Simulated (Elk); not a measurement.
## Eigenvalues along a path: a virtual crystal with nuclear charges 22.30, 16.00

```
cell (Å)
  3.2672 0.0000 0.0000
  -1.6336 2.8295 0.0000
  0.0000 0.0000 3.2171
atom  nuclear charge  fractional position
  1  22.30  0.6667 0.3333 0.0000
  2  16.00  0.0000 0.0000 0.5000
```

The cell is Materials Project entry mp-1018028, used as a structure alone.

All numbers are PBE results (scalar-relativistic) from Elk 11.2.3 (with local patches), with a Γ-centred 11×11×10 k mesh, Fermi–Dirac smearing of 0.054 eV, R·Kmax = 7.5, lmax = 8, sphere radii Z=22.30 2.32, S 2.12 bohr, no spin polarisation. Methods: all-electron APW+lo with Dirac cores.

This run: nuclear charge of Ti moved to 22.3.

Fractional nuclear charges stand for the mean of neighbouring elements (virtual-crystal approximation).

Elk's basis wasn't converged run by run.

Path points, in fractions of the reciprocal vectors: Γ (0.000, 0.000, 0.000), M (0.500, 0.000, 0.000), K (0.333, 0.333, 0.000), A (0.000, 0.000, 0.500), L (0.500, 0.000, 0.500), H (0.333, 0.333, 0.500). Levels in eV from the Fermi level; bands 5 to 15, counted from the lowest band of the run. The gap is zero.

```
# k(1/Å) point b5 b6 b7 b8 b9 b10 b11 b12 b13 b14 b15
0.000 Γ -16.09 -3.47 -3.47 -3.08 -2.50 0.73 0.73 2.12 2.12 3.49 7.85
0.222 - -15.96 -4.05 -3.45 -3.21 -2.31 0.69 0.97 1.76 2.01 4.10 7.58
0.444 - -15.60 -5.23 -3.49 -3.41 -2.03 0.58 1.21 1.51 1.78 4.96 7.68
0.666 - -15.09 -6.48 -3.78 -3.38 -1.94 0.45 1.05 1.62 2.12 5.12 8.14
0.888 - -14.60 -7.44 -3.98 -3.36 -2.08 0.35 1.38 1.57 2.56 4.97 7.93
1.110 M -14.39 -7.82 -4.04 -3.36 -2.17 0.31 1.57 1.63 2.72 4.87 7.71
1.324 - -14.34 -7.68 -4.24 -4.03 -1.47 0.08 1.30 1.51 3.01 5.51 8.15
1.538 - -14.22 -7.29 -5.47 -4.01 -0.52 -0.27 0.85 1.17 3.49 6.81 9.20
1.751 K -14.15 -6.89 -6.21 -4.00 -0.41 0.13 0.59 0.81 3.71 7.69 8.83
1.965 - -14.27 -7.10 -5.61 -3.99 -0.33 -0.29 0.47 1.33 3.49 7.00 9.11
2.179 - -14.64 -6.89 -4.72 -3.92 -0.99 0.00 0.52 1.70 2.93 6.26 8.66
2.392 - -15.15 -6.14 -3.94 -3.74 -1.56 0.32 0.77 1.72 2.21 5.77 7.96
2.606 - -15.63 -5.08 -3.53 -3.47 -1.99 0.56 1.21 1.50 1.80 5.08 7.50
2.820 - -15.97 -4.01 -3.46 -3.20 -2.32 0.69 0.95 1.78 2.01 4.07 7.58
3.033 Γ -16.09 -3.47 -3.47 -3.08 -2.50 0.73 0.73 2.12 2.12 3.49 7.85
3.229 - -15.98 -4.17 -3.42 -3.42 -1.64 0.43 0.43 2.29 2.29 3.79 8.25
3.424 - -15.69 -5.60 -3.27 -3.27 -0.73 -0.07 -0.07 2.35 2.35 4.45 9.23
3.619 - -15.27 -6.92 -3.10 -3.10 -0.41 -0.41 0.12 2.08 2.08 5.19 9.53
3.815 - -14.87 -7.88 -2.98 -2.98 -0.50 -0.50 0.82 1.65 1.65 5.92 8.58
4.010 A -14.70 -8.25 -2.95 -2.95 -0.47 -0.47 1.10 1.43 1.43 6.40 7.89
4.232 - -14.64 -8.10 -3.34 -3.17 -0.65 -0.34 1.18 1.33 1.72 7.07 7.87
4.454 - -14.46 -7.71 -4.32 -3.64 -0.99 0.06 1.29 1.34 2.36 7.34 7.92
4.676 - -14.20 -7.22 -5.41 -4.11 -1.19 0.63 1.46 1.48 3.01 6.01 7.11
4.898 - -13.97 -6.81 -6.24 -4.43 -1.12 1.19 1.57 1.72 3.44 4.61 6.18
5.120 L -13.87 -6.66 -6.55 -4.54 -1.00 1.44 1.59 1.86 3.58 4.00 5.81
5.281 - -13.85 -6.64 -6.56 -4.64 -0.96 1.52 1.61 1.82 3.58 3.98 6.22
5.441 - -13.80 -6.60 -6.58 -4.88 -0.83 1.52 1.76 1.88 3.57 3.92 5.97
5.601 - -13.74 -6.66 -6.52 -5.09 -0.65 1.47 1.73 2.32 3.55 3.86 4.75
5.761 H -13.72 -6.70 -6.49 -5.17 -0.55 1.43 1.72 2.63 3.55 3.80 4.19
5.975 - -13.78 -6.57 -6.55 -5.04 -0.76 1.50 1.70 2.08 3.55 4.30 4.85
6.189 - -13.97 -6.83 -6.05 -4.71 -1.11 1.31 1.53 1.57 3.43 5.32 6.37
6.402 - -14.23 -7.27 -5.21 -4.22 -1.19 0.60 1.39 1.46 3.00 6.51 8.15
6.616 - -14.47 -7.75 -4.20 -3.66 -0.97 0.03 1.27 1.32 2.32 7.48 8.15
6.830 - -14.64 -8.11 -3.31 -3.16 -0.64 -0.35 1.18 1.33 1.70 7.03 7.87
7.043 A -14.70 -8.25 -2.95 -2.95 -0.47 -0.47 1.10 1.43 1.43 6.40 7.89
```

The Elk run behind this (2 atoms in its input) took 35 s of wall time on one thread of Arm Neoverse V2. Command: `OMP_NUM_THREADS=1 elk`. The host was shared with other jobs.
